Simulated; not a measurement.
Crystal: LuSb.

```
Lu Sb
1.0
     0.00000    3.03933    3.03933
     3.03933    0.00000    3.03933
     3.03933    3.03933    0.00000
Lu Sb
1 1
Direct
  0.00000 0.00000 0.00000
  0.50000 0.50000 0.50000
```

The cell is a database's computed one.

```yaml
Program: an electronic-structure code
Task: relaxation of cell and atoms
Functional: PBEsol
Dispersion: D3(BJ)
Potentials_or_basis: built-in PAW
Cutoff: "420 eV (not typed: the program's choice for these potentials)"
k_mesh: 8 × 8 × 8
Occupations: fermi-dirac, width 0.05 eV
Spin: no spin polarisation
```

At the start: volume 28.08 Å³/atom.

Problem. How do energy, volume and symmetry change on relaxing?

Solution. It ends after 5 steps and the volume is 25.87 Å³/atom (-7.9 %); space group Fm-3m (No. 225, to 0.05 Å).

The path:
| step | energy change (eV) | largest force (eV/Å) | volume (Å³) |
| --- | --- | --- | --- |
| 1 | 0.0000 | 0.0000 | 56.15 |
| 2 | -0.0256 | 0.0000 | 48.45 |
| 3 | -0.0760 | 0.0000 | 52.12 |
| 4 | -0.0768 | 0.0000 | 51.74 |
| 5 | -0.0757 | 0.0000 | 51.74 |

Final structure:
```cif
data_structure
_symmetry_space_group_name_H-M 'P 1'
_symmetry_Int_Tables_number 1
_cell_length_a 4.1827
_cell_length_b 4.1827
_cell_length_c 4.1827
_cell_angle_alpha 60.000
_cell_angle_beta 60.000
_cell_angle_gamma 60.000
_cell_volume 51.74
loop_
_atom_site_label
_atom_site_type_symbol
_atom_site_fract_x
_atom_site_fract_y
_atom_site_fract_z
_atom_site_occupancy
Lu1 Lu 0.00000 0.00000 0.00000 1
Sb1 Sb 0.50000 0.50000 0.50000 1
```

Caveat: the plane-wave basis is chosen anew once the cell has moved, so the energies of steps on either side of that aren't comparable; the PAW data sets come from PBE, with cores solved anew for the run's functional, which leaves a small shift of forces and pressure.

Run time: the PBEsol+D3(BJ) cell relaxation behind this (2 atoms in its input) took 3.8 s of wall time on 2 threads of Intel Xeon 6975P-C (Granite Rapids), with a peak memory of 0.44 GiB. Command: `dft run input.yaml --threads 2 --pin off --max-ram 5632MiB --backend cpu --events-out ev --progress --plain --runs-dir out`. The host was shared, and the program was a development build.
